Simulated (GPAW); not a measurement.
Crystal: HfO2.

```
CELL_PARAMETERS angstrom
3.55802 0.00000 0.00000
0.00000 3.55802 0.00000
0.00000 0.00000 5.17186
ATOMIC_POSITIONS crystal
Hf 0.00000 0.00000 0.00000
Hf 0.50000 0.50000 0.50000
O 0.00000 0.50000 0.19721
O 0.50000 0.00000 0.30279
O 0.50000 0.00000 0.80279
O 0.00000 0.50000 0.69721
```

Measurements of this composition are mostly on another form, of space group No. 14.

| Item | Value |
| --- | --- |
| Program | GPAW 26.7.0 |
| Task | relaxation of cell and atoms |
| Functional | BP86 |
| Dispersion | D4 |
| Potentials or basis | PAW data sets generated in the run's folder for this functional |
| Cutoff | 800 eV |
| Basis | pw |
| k mesh | 5 × 5 × 3 |
| Occupations | fermi-dirac, width 0.05 eV |
| Spin | no spin polarisation |

At the start: pressure 4.1 GPa; volume 10.91 Å³/atom.

Question: How do energy, volume and symmetry change on relaxing?

Answer: Over 8 steps the energy falls by 3.0 meV/atom and the volume is 11.04 Å³/atom (+1.1 %); space group P4_2/nmc (No. 137, to 0.05 Å).

Step by step:
| step | energy change (eV) | largest force (eV/Å) | pressure (GPa) | volume (Å³) |
| --- | --- | --- | --- | --- |
| 1 | 0.0000 | 0.1717 | 4.11 | 65.47 |
| 2 | -0.0049 | 0.1448 | 3.43 | 65.60 |
| 3 | -0.0175 | 0.0166 | -0.04 | 66.30 |
| 4 | -0.0176 | 0.0108 | -0.19 | 66.32 |
| 5 | -0.0177 | 0.0043 | -0.35 | 66.34 |
| 6 | -0.0179 | 0.0018 | -0.45 | 66.34 |
| 7 | -0.0181 | 0.0017 | -0.37 | 66.28 |
| 8 | -0.0182 | 0.0034 | -0.18 | 66.22 |

Final structure:
```cif
data_structure
_symmetry_space_group_name_H-M 'P 1'
_symmetry_Int_Tables_number 1
_cell_length_a 3.5781
_cell_length_b 3.5781
_cell_length_c 5.1726
_cell_angle_alpha 90.000
_cell_angle_beta 90.000
_cell_angle_gamma 90.000
_cell_volume 66.22
loop_
_atom_site_label
_atom_site_type_symbol
_atom_site_fract_x
_atom_site_fract_y
_atom_site_fract_z
_atom_site_occupancy
Hf1 Hf 0.00000 0.00000 0.00000 1
Hf2 Hf 0.50000 0.50000 0.50000 1
O1 O 0.00000 0.50000 0.20142 1
O2 O 0.50000 0.00000 0.29858 1
O3 O 0.50000 0.00000 0.79858 1
O4 O 0.00000 0.50000 0.70142 1
```

Caveat: the k mesh is coarse; the real-space grid changes only in steps as the cell moves.

Time and hardware: the BP86+D4 cell relaxation behind this (6 atoms in its input) needed 2.7 min of wall time on one thread of AMD EPYC 7B13 (Zen 3). The host was shared, so the time is rough.
